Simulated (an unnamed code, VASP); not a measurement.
# B26P27W (W_B): VASP beside the unnamed code

Wanted: the spread between two codes on one cell, functional and k mesh. The cell is taken from a series of runs on this material, whose earlier steps may have relaxed, scaled, displaced or heated it; both programs get it as it stands.

Program: the unnamed code. Level of theory: plane waves, with VASP 6.6.1 beside it; r2SCAN. Results are calculated unless marked as measured.

## 1. The starting structure

The cell holds 54 atoms: 26 B, 27 P and 1 W. Its edges and angles: a = 9.623 Å, b = 9.623 Å, c = 9.623 Å, α = 60.0°, β = 60.0°, γ = 60.0°. It derives from BP (BP (F-43m)). Nearest the centre at fractional (0.667, 0.333, 0.667): W54 at 0.31 Å, P38 at 2.15 Å, P40 at 2.15 Å, P46 at 2.15 Å, P37 at 2.55 Å, B22 at 3.23 Å, B6 at 3.23 Å, B26 at 3.23 Å.

Coordinates:

```cif
data_structure
_symmetry_space_group_name_H-M 'P 1'
_symmetry_Int_Tables_number 1
_cell_length_a 9.6231
_cell_length_b 9.6231
_cell_length_c 9.6231
_cell_angle_alpha 60.000
_cell_angle_beta 60.000
_cell_angle_gamma 60.000
_cell_volume 630.13
loop_
_atom_site_label
_atom_site_type_symbol
_atom_site_fract_x
_atom_site_fract_y
_atom_site_fract_z
_atom_site_occupancy
B1 B 0.00099 0.00071 0.00039 1
B2 B 0.00085 0.00077 0.33373 1
B3 B 0.00460 0.99743 0.66714 1
B4 B 0.00087 0.33335 0.00042 1
B5 B 0.00455 0.33417 0.33043 1
B6 B 0.00180 0.33432 0.66732 1
B7 B 0.00074 0.66770 0.00073 1
B8 B 0.00097 0.66741 0.33372 1
B9 B 0.00085 0.66743 0.66636 1
B10 B 0.33419 0.00064 0.00050 1
B11 B 0.33398 0.00109 0.33413 1
B12 B 0.33419 0.00069 0.66798 1
B13 B 0.33068 0.33433 0.00423 1
B14 B 0.33421 0.33498 0.33367 1
B15 B 0.32305 0.33693 0.66989 1
B16 B 0.33388 0.66759 0.00055 1
B17 B 0.33421 0.66752 0.33361 1
B18 B 0.33068 0.67128 0.66728 1
B19 B 0.66780 0.99742 0.00391 1
B20 B 0.66815 0.00090 0.33386 1
B21 B 0.67033 0.98971 0.66977 1
B22 B 0.66757 0.33443 0.00150 1
B23 B 0.67031 0.33680 0.32270 1
B24 B 0.66648 0.66759 0.00057 1
B25 B 0.66778 0.67092 0.33042 1
B26 B 0.66755 0.66851 0.66743 1
P27 P 0.25093 0.25071 0.25062 1
P28 P 0.24622 0.25212 0.58512 1
P29 P 0.25018 0.25065 0.91789 1
P30 P 0.25070 0.58403 0.25043 1
P31 P 0.25017 0.58491 0.58364 1
P32 P 0.25072 0.58412 0.91712 1
P33 P 0.25106 0.91736 0.25030 1
P34 P 0.25096 0.91766 0.58364 1
P35 P 0.25072 0.91746 0.91698 1
P36 P 0.58552 0.25235 0.24564 1
P37 P 0.55891 0.22530 0.55826 1
P38 P 0.57645 0.24335 0.93984 1
P39 P 0.58382 0.58501 0.24986 1
P40 P 0.57641 0.60688 0.57634 1
P41 P 0.58379 0.58360 0.91656 1
P42 P 0.58449 0.91741 0.25040 1
P43 P 0.58549 0.91269 0.58533 1
P44 P 0.58384 0.91687 0.91798 1
P45 P 0.91834 0.25053 0.24982 1
P46 P 0.94035 0.24305 0.57607 1
P47 P 0.91702 0.25046 0.91648 1
P48 P 0.91748 0.58435 0.25032 1
P49 P 0.91701 0.58351 0.58345 1
P50 P 0.91749 0.58381 0.91675 1
P51 P 0.91760 0.91724 0.25024 1
P52 P 0.91833 0.91683 0.58353 1
P53 P 0.91745 0.91734 0.91733 1
W54 W 0.65374 0.32031 0.65328 1
```

## 2. The unnamed code: single point, r2SCAN

The unnamed code runs on its PAW soft_1 files.

With cell and atoms fixed, the geometry can't cause a difference; cores, projectors, grids and the points listed under the comparison can.

Contents of input.yaml:

```yaml
crystal:
  checkpoint: "../qm1_M4.relax.run"
  host: checkpoint
basis:
  ecutwfc: 500
  xc_grid: 2
hamiltonian:
  xc: r2scan
  pseudopotentials: { kind: paw, paw: { folder: soft_1 } }
kpoints:
  mp_grid: { grid: [2, 2, 2], shift: [0.5, 0.5, 0.5] }
scf:
  occupations: { method: fixed }
  max_iter: 80
output:
  forces: true
  eigenvalues: true
  charged_corrections: { defect_position: [0.666667, 0.333333, 0.666667] }
checkpoint:
  read: "../qm1_M4.relax.run"
  write: "../qm1_M4.point_neutral.run"
  compress: false
  write_wavefunctions: false
  write_every: 100000
magnetization:
  spin_polarized: true
  initial_magnetization: 1
  spin_locking: { lock_magnetization: hard }
```

The run is started by

```sh
> dft run input.yaml --threads 4 --pin off --max-ram 7536MiB --backend cpu --events-out ev --progress --plain --runs-dir out
```

Numbers of over 12 decimals in the logs are rounded to 6 here.

Output:

```text
Warning: This run holds its total moment fixed (magnetization.spin_locking.lock_magnetization: hard) and mixes its density by anderson or broyden (scf.mixing.algorithm, typed or taken by auto). Slabs with a fixed moment have converged under broyden above another state at the same moment, at the default mixing steps and at smaller ones, and under scf.lower_state_search: standard, light or off a state that such a mixer [...]
checkpoint.read: neither the saved density nor the saved orbitals are used: the state is of another total charge, and does not settle where this run's electrons and spins go. The run starts from its atoms. Which states do: the manual's quickstart, A charge series.
crystal.checkpoint: the structure is that of <dir>, a `relax` run, at its step 14: its result, under r2scan at a charge of -1 e; 54 atoms read, 1 with a starting moment; this deck's charge is 0 e; no density is read with it (checkpoint.read); crystal.structure_sha256 for this input is
Engine: dft, aarch64-unknown-linux-gnu
Pseudopotentials: kind: paw
Pseudopotential: B, paw, valence charge 3, recommended cutoff 500 eV (meta_gga), soft_1/B.paw
Pseudopotential: P, paw, valence charge 5, recommended cutoff 500 eV (meta_gga), soft_1/P.paw
Pseudopotential: W, paw, valence charge 14, recommended cutoff 500 eV (meta_gga), soft_1/W.paw
Functional definition: r2SCAN
  parameter k0 = 0.174
  parameter k1 = 0.065
  parameter a1 = 4.9479
  exchange = r2scan_x(k0 = k0, k1 = k1, a1 = a1)
  correlation = r2scan_c
Crystal: 54 atoms, lattice volume = 630.129 Å³
Basis set: ecut = 500 eV, 16049 PW (Γ), exchange–correlation on 144×144×144 points (8 copies of the dense FFT grid, shifted against one another)
Bands: 168, of which v1, the nominal top of the filled ones, is band 114 counted from 1 (113 counted from 0)
Symmetry: 1 space group operations
Space group: P1 (ITA 1), of the structure as read, at distance tolerance 8.6e-5 Å
Magnetic group: BNS 1.1 (UNI 1), of the structure as read, at distance tolerance 8.6e-5 Å
k-points: 4 of 8 (time reversal used)
Non-local potential: B, projectors of the file, l = 0: 2, l = 1: 2, l = 2: 1
Non-local potential: P, projectors of the file, l = 0: 2, l = 1: 2, l = 2: 1
Non-local potential: W, projectors of the file, l = 0: 3, l = 1: 2, l = 2: 2, l = 3: 1
PAW form: soft (Blöchl's): semilocal exchange-correlation on the pseudo side does not see the compensation charge
PAW frozen core: B, regenerated for the run's functional (the file was generated under x = pbe(κ = 0.804, μ = 0.219515), c = pbe(β = 0.066725))
PAW frozen core: P, regenerated for the run's functional (the file was generated under x = pbe(κ = 0.804, μ = 0.219515), c = pbe(β = 0.066725))
PAW frozen core: W, regenerated for the run's functional (the file was generated under x = pbe(κ = 0.804, μ = 0.219515), c = pbe(β = 0.066725))
PAW one-centre angular grid: B, 302 points (default); XC on 223 of its mesh's 2233 points in the sphere
PAW one-centre angular grid: P, 302 points (default); XC on 160 Gauss nodes
PAW one-centre angular grid: W, 590 points (default); XC on 160 Gauss nodes
Initial density: superposition of atomic densities (chi_scale 0.1, normalization cell)
Starting moments: Σ|m| = 7 μB on 54 of 54 sites
Initial wavefunctions: pseudopotential atomic-orbital guess
Functional: x = r2scan, c = r2scan; τ floored in thin density (d = 2e-4 eV/Å³)
SCF iter   1: F=—  HF=-34993.660351 eV  |F-HF|=—  |Δ(HF+E_count)|=         —  Δρ=4.98e-2 (↑4.94e-2 ↓4.98e-2)  dr2=4.93e1  dr2_τ=1.69e0  dr2_m=3.72e0  M=1.000 μB ∫|m|=2.050 μB  β_m=1.20  ethr=3.10e-3  ⟨swp⟩=5.8  Hψ=5030  notcnv=0  defer=408
preconditioner: auto → Resta (q_TF=auto, 2.301 Å⁻¹)  ε∞=4.6  [insulator: Δε(μ)=0.431 eV  Ē_g=11.507 eV  n_scr=136 (ndim 8)  ℏωp=21.9 eV  f_vac=0.000  ε∞_Penn≈4.6]
spin=Collinear: Resta preconditioning applied to the charge; magnetization (m = ρ↑ − ρ↓) channel mixes plain (no charge-response kernel on spin).
SCF iter   2: F=—  HF=-34988.726798 eV  |F-HF|=—  |Δ(HF+E_count)|=    4.93e0  Δρ=2.99e-2 (↑2.99e-2 ↓2.97e-2)  dr2=2.24e1  dr2_τ=6.67e-2  dr2_m=3.63e-2  M=1.000 μB ∫|m|=1.510 μB  β_m=1.20  ethr=3.10e-3  ⟨swp⟩=3.0  Hψ=2522  notcnv=0  defer=407  κ⁻¹=1.0e0(r=1)
[...]
atom  10  P     -0.04373915    -0.04259995     0.22309560
  atom  11  B      0.10398753    -0.06668978    -0.06334324
  atom  12  P      0.04672406     0.04281451     0.05056791
  atom  13  B     -0.06435121    -0.02328236    -0.01708308
  atom  14  P      0.08139973     0.02194261     0.01426878
  atom  15  B     -0.00407026    -0.02858469    -0.04545152
  atom  16  P      0.02072402    -0.00130198    -0.17225387
  atom  17  B      0.01020922     0.02590512    -0.11501596
  atom  18  P      0.04090177     0.06102233    -0.04829526
  atom  19  B     -0.00580687    -0.05081009     0.02148490
  atom  20  P     -0.11689658    -0.08034972    -0.14840622
  atom  21  B     -0.09850324     0.02337896     0.03742806
  atom  22  P      0.81237425     0.79734390     0.79256157
  atom  23  B     -0.03190109    -0.05339842    -0.00773492
  atom  24  P     -0.51395353    -0.51969107     0.00795396
  atom  25  B      0.07569742     0.05495780    -0.08416772
  atom  26  P      0.17899986     0.00013605    -0.02754098
  atom  27  B     -0.02875352    -0.01275970    -0.05157693
  atom  28  P     -0.51540135     0.01307648    -0.51739534
  atom  29  B     -0.20634117    -0.07331854    -0.07622097
  atom  30  P      0.10236459    -0.04507704    -0.04971511
  atom  31  B     -0.06327997    -0.00918439    -0.01181846
  atom  32  P     -0.13873775    -0.04213239    -0.04164777
  atom  33  B     -0.00239391     0.01600603    -0.05208355
[...]
atom  47  W      0.52877539     0.63581357     0.63470559
  atom  48  P      0.09729328     0.01659709     0.00626425
  atom  49  B     -0.15327997     0.04590991     0.04614678
  atom  50  P      0.00976865     0.03830865     0.04034091
  atom  51  B      0.12420080    -0.10382502     0.15539171
  atom  52  P     -0.01176089    -0.04793613     0.21858272
  atom  53  B     -0.12165166     0.17385189    -0.06993068
  atom  54  P     -0.00185828     0.00544092     0.06636897
  max |Σ_I F_I| component: 7.34e-3 eV/Å
--- Band table (eV; the first three rows and the last of 8) ---
  k-point 0 ↑: bands = [... 110 lower, 9.2137, 9.2396, 9.5148, 9.6829, 10.8313, 11.6245, 11.6358, 11.7487, ... 50 higher]
  k-point 1 ↑: bands = [... 110 lower, 8.8970, 8.9760, 9.7121, 10.2126, 11.1409, 11.4939, 11.9969, 12.2402, ... 50 higher]
  k-point 2 ↑: bands = [... 110 lower, 8.8970, 8.9754, 9.7111, 10.2131, 11.1407, 11.4937, 11.9969, 12.2405, ... 50 higher]
  k-point 3 ↓: bands = [... 110 lower, 9.0111, 9.0144, 10.4813, 11.1554, 11.2774, 11.5915, 12.0623, 12.3163, ... 50 higher]
```

Wall time 2.4 min (4 threads of Arm Neoverse V1, shared host); peak memory 3.3 GiB.

## 3. VASP: single point, r2SCAN

The same cell, functional and mesh now go to VASP, with its own data sets.

Lines of VASP's logs that name or quote its potential files are left out.

Contents of INCAR:

```
SYSTEM = B26P27W
PREC = Accurate
ENCUT = 580
EDIFF = 1E-06
NELM = 200
ISMEAR = 0
SIGMA = 0.01
LREAL = Auto
ALGO = Normal
METAGGA = R2SCAN
LASPH = .TRUE.
NBANDS = 152
ISPIN = 2
MAGMOM = -0 -0 0.02 -0 0.02 0 -0 -0 -0 -0 -0 -0 0.02 -0 0 -0 -0 0.02 0.01 -0 0.01 0.01 0.01 -0 0.01 0.01 0 -0 -0 -0 -0 -0 -0 0 -0 -0 -0.01 -0 -0 -0 -0 0 -0 -0 -0 -0 -0 -0 -0 -0 -0 -0 -0 0.5
LMAXMIX = 4
LORBIT = 11
LWAVE = .FALSE.
LCHARG = .FALSE.
ISIF = 2
ISYM = 0
NUPDOWN = 1
GGA_COMPAT = .FALSE.
LMIXTAU = .TRUE.
KPAR = 4
```

Contents of POSCAR:

```
B26P27W
1.0
    0.0000000000      6.8045562257      6.8045562257
    6.8045562257      0.0000000000      6.8045562257
    6.8045562257      6.8045562257      0.0000000000
B P W
26 27 1
Direct
    0.0009942854      0.0007064270      0.0003869666
    0.0008495297      0.0007688316      0.3337310525
    0.0045975653      0.9974256404      0.6671365769
    0.0008657420      0.3333482594      0.0004188112
    0.0045522958      0.3341666702      0.3304254984
    0.0018039026      0.3343157517      0.6673240528
    0.0007359332      0.6677035962      0.0007280473
    0.0009740119      0.6674056110      0.3337167037
    0.0008502853      0.6674263874      0.6663581177
    0.3341934633      0.0006365129      0.0005018425
    0.3339841360      0.0010863705      0.3341276720
    0.3341930665      0.0006857779      0.6679830845
    0.3306821162      0.3343274829      0.0042281621
    0.3342148766      0.3349768091      0.3336730786
    0.3230451657      0.3369299088      0.6698922881
    0.3338841506      0.6675945307      0.0005510745
    0.3342083240      0.6675166002      0.3336120460
    0.3306811001      0.6712829453      0.6672775563
    0.6678010431      0.9974249448      0.0039136844
    0.6681503127      0.0008963987      0.3338579618
    0.6703319405      0.9897116467      0.6697748254
    0.6675650494      0.3344318159      0.0015032184
    0.6703131834      0.3367991778      0.3227018058
    0.6664847545      0.6675884704      0.0005662071
    0.6677837520      0.6709240567      0.3304239147
    0.6675502011      0.6685138413      0.6674306184
    0.2509287915      0.2507134659      0.2506178438
    0.2462196852      0.2521180857      0.5851208731
    0.2501764720      0.2506533292      0.9178918288
    0.2506983046      0.5840276844      0.2504348009
    0.2501713035      0.5849079933      0.5836438621
    0.2507235177      0.5841152820      0.9171209835
    0.2510600064      0.9173603362      0.2503018332
    0.2509568486      0.9176561241      0.5836449836
    0.2507210303      0.9174634751      0.9169823973
    0.5855187483      0.2523531308      0.2456449043
    0.5589050347      0.2253029051      0.5582573677
    0.5764489021      0.2433548617      0.9398410792
    0.5838228638      0.5850071375      0.2498583808
    0.5764126760      0.6068783067      0.5763356767
    0.5837859494      0.5835963603      0.9165571098
    0.5844911309      0.9174076959      0.2503966294
    0.5854896963      0.9126875019      0.5853302235
    0.5838361839      0.9168730251      0.9179801998
    0.9183375809      0.2505270880      0.2498233264
    0.9403512066      0.2430528215      0.5760724331
    0.9170180018      0.2504629122      0.9164786978
    0.9174782046      0.5843516429      0.2503239074
    0.9170060606      0.5835051424      0.5834526667
    0.9174937963      0.5838087504      0.9167509500
    0.9176016392      0.9172447057      0.2502379341
    0.9183307254      0.9168316918      0.5835310943
    0.9174549713      0.9173427625      0.9173327657
    0.6537401168      0.3203117608      0.6532801173
```

Contents of KPOINTS:

```
Points of the shifted mesh
8
Reciprocal
 0.2500000000  0.2500000000  0.2500000000 1
 0.2500000000  0.2500000000  0.7500000000 1
 0.2500000000  0.7500000000  0.2500000000 1
 0.2500000000  0.7500000000  0.7500000000 1
 0.7500000000  0.2500000000  0.2500000000 1
 0.7500000000  0.2500000000  0.7500000000 1
 0.7500000000  0.7500000000  0.2500000000 1
 0.7500000000  0.7500000000  0.7500000000 1
```

The projector-augmented-wave data sets are B, P and W (PBE family, release 64).

The run is started by

```sh
> mpirun -np 8 vasp_std
```

Output:

```text
[banner, memory and clock lines left out]
running    8 mpi-ranks, on    1 nodes
[...]
|                                                                             |
|           W    W    AA    RRRRR   N    N  II  N    N   GGGG   !!!           |
|           W    W   A  A   R    R  NN   N  II  NN   N  G    G  !!!           |
|           W    W  A    A  R    R  N N  N  II  N N  N  G       !!!           |
|           W WW W  AAAAAA  RRRRR   N  N N  II  N  N N  G  GGG   !            |
|           WW  WW  A    A  R   R   N   NN  II  N   NN  G    G                |
|           W    W  A    A  R    R  N    N  II  N    N   GGGG   !!!           |
|                                                                             |
|     For optimal performance we recommend to set                             |
|       NCORE = 2 up to number-of-cores-per-socket                            |
|     NCORE specifies how many cores store one orbital (NPAR=cpu/NCORE).      |
|     This setting can greatly improve the performance of VASP for DFT.       |
[...]
|                                                                             |
|     You enforced a specific xc type in the INCAR file but a different       |
|     [... a line on the potential file left out ...]
|     I HOPE YOU KNOW WHAT YOU ARE DOING!                                     |
|                                                                             |

 LDA part: xc-table for (None), standard interpolation
 POSCAR, INCAR and KPOINTS ok, starting setup
[...]
entering main loop
       N       E                     dE             d eps       ncg     rms          rms(c)
DAV:   1     0.625127090374E+03    0.62513E+03   -0.10657E+05  4864   0.145E+03
DAV:   2    -0.475769454254E+03   -0.11009E+04   -0.10352E+04  5880   0.246E+02
DAV:   3    -0.553033240390E+03   -0.77264E+02   -0.75726E+02  6144   0.621E+01
DAV:   4    -0.554982661314E+03   -0.19494E+01   -0.19283E+01  6096   0.108E+01
[...]
DAV:  18    -0.505036736499E+03   -0.11423E-05   -0.10081E-06  3288   0.284E-03    0.724E-03
DAV:  19    -0.505036738166E+03   -0.16677E-05   -0.71696E-07  3168   0.291E-03    0.220E-03
DAV:  20    -0.505036738429E+03   -0.26283E-06   -0.21476E-07  3152   0.130E-03
   1 F= -.50503674E+03 E0= -.50503674E+03  d E =-.145601E-08  mag=     1.0000
```

Hardware: 8 MPI ranks of Intel Xeon 6975P-C (Granite Rapids), shared host.

OUTCAR, selected parts (step 3):

```text
  FREE ENERGIE OF THE ION-ELECTRON SYSTEM (eV)
  ---------------------------------------------------
  free  energy   TOTEN  =      -505.0367384291 eV

  energy  without entropy=     -505.0367384277  energy(sigma->0) =     -505.03673843

 magnetization (x)
# of ion       s       p       d       tot
------------------------------------------
    1       -0.000   0.000   0.000  -0.000
    2       -0.000   0.000   0.000  -0.000
    3        0.004   0.015   0.000   0.019
    4       -0.001  -0.000   0.000  -0.001
    5        0.002   0.013   0.000   0.016
    6        0.001   0.004   0.000   0.005
    7       -0.000  -0.001   0.000  -0.002
    8       -0.000   0.000   0.000   0.000
    9       -0.000   0.000   0.000  -0.000
   10       -0.000   0.000   0.000  -0.000
   11       -0.000  -0.000   0.000  -0.001
   12       -0.000  -0.000   0.000  -0.001
   13        0.002   0.013   0.000   0.015
[...]
--------------------------------------------------
tot          0.027   0.062   0.841   0.930

[... 1 further part left out ...]
```

The run ends at a pressure of 3.86 GPa, with forces up to 1.4 eV/Å.

## 4. Side by side

Known differences besides the potentials themselves: VASP starts from the moments at which the unnamed code ended; VASP keeps PBE cores, the unnamed code makes them for the functional; fixed occupations in the unnamed code, narrow Gaussian smearing in VASP; the data sets hold 227 valence electrons in the unnamed code (on its PAW soft_1 files) and 219 in VASP; the cutoff is 500 eV in the unnamed code and 580 eV in VASP (PREC = Accurate, projectors in real space); site moments are counted in spheres of each program's own size. Total energies have different zeros and are not compared.

The two programs side by side:

```tsv
quantity	unnamed code	VASP	difference
total moment, fixed by the input (μB)	1.00	1.00	0.00
moment on W54 (μB)	0.50	0.86	-0.36
```

Forces on 7 of the 54 atoms, those with the largest forces and the largest differences (eV/Å; atoms numbered as in POSCAR):

```tsv
atom	unnamed code x, y, z	VASP x, y, z
B15	-0.206, -0.073, -0.076	-0.233, -0.049, -0.105
P31	-0.044, -0.043, 0.223	-0.057, -0.022, 0.251
P37	0.812, 0.797, 0.793	0.825, 0.785, 0.782
P38	-0.514, -0.520, 0.008	-0.521, -0.497, 0.094
P40	-0.515, 0.013, -0.517	-0.475, -0.026, -0.552
P46	0.072, -0.489, -0.485	0.015, -0.459, -0.560
W54	0.529, 0.636, 0.635	0.623, 0.622, 0.756
```

The forces differ by 21 meV/Å r.m.s., which is 11.1 % of the r.m.s. force of 0.192 eV/Å (both taken over all components). The total moments and the pattern agree; the site moments differ because the programs count them in spheres of different size.

## 5. Summary of results

* r.m.s. force difference (single point, r2SCAN): 21 meV/Å

In words: The r.m.s. force difference is 21 meV/Å (single point, r2SCAN), beyond the 12 meV/Å picked in this series as the mark of a large difference. The data sets hold unlike numbers of valence electrons (227 in the unnamed code and 219 in VASP), so part of the differences may come from the potentials. What causes the difference of the single point, r2SCAN pair stays open here. How closely two codes agree says nothing of how well the functional describes the real material.

[Lines on the potential files, build, host, timing and source positions are cut from VASP's logs without a mark.]

[Logs are printed without paths, hosts, clocks, repeated set-up lines and the standing remarks that a program may print on its own settings, such as how far it seeks lower states.]

[Hosts, paths, dates, database ids (printed as entryN), source tags and the programs' standing remarks are cut or masked in the printed files.]

[VASP runs that did not converge can be left out without a line of their own.]
